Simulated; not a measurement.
YSb: the effect of functional

YSb:

```
Sb Y
1.0
     0.00000    3.09500    3.09500
     3.09500    0.00000    3.09500
     3.09500    3.09500    0.00000
Sb Y
1 1
Direct
  0.00000 0.00000 0.00000
  0.50000 0.50000 0.50000
```

Alike in all runs:

```yaml
Program: an electronic-structure code
Task: single point
Potentials_or_basis: all-electron PAW datasets made for the crystal
k_mesh: 6 × 6 × 6
Occupations: fermi-dirac, width 0.05 eV
Spin: no spin polarisation
```

```csv
functional,cutoff,pressure (GPa)
PBEsol,240 eV (chosen from the basis error),?
HSE06,270 eV (chosen from the basis error),0.1
PBE0,270 eV (chosen from the basis error),0.1
```

Task: What does the run with functional PBEsol give?

Result: Pressure -2.1 GPa.

Caveats: the k mesh is thin for a metal, which can move the energy by tens of meV per atom.

Cost: 3 timed runs behind this (inputs of 2 atoms) took 4.6 s to 4.9 min of wall time each, on 2 threads of AMD EPYC 7R43 (Zen 3). The hosts were shared with other jobs. The program was a development build.
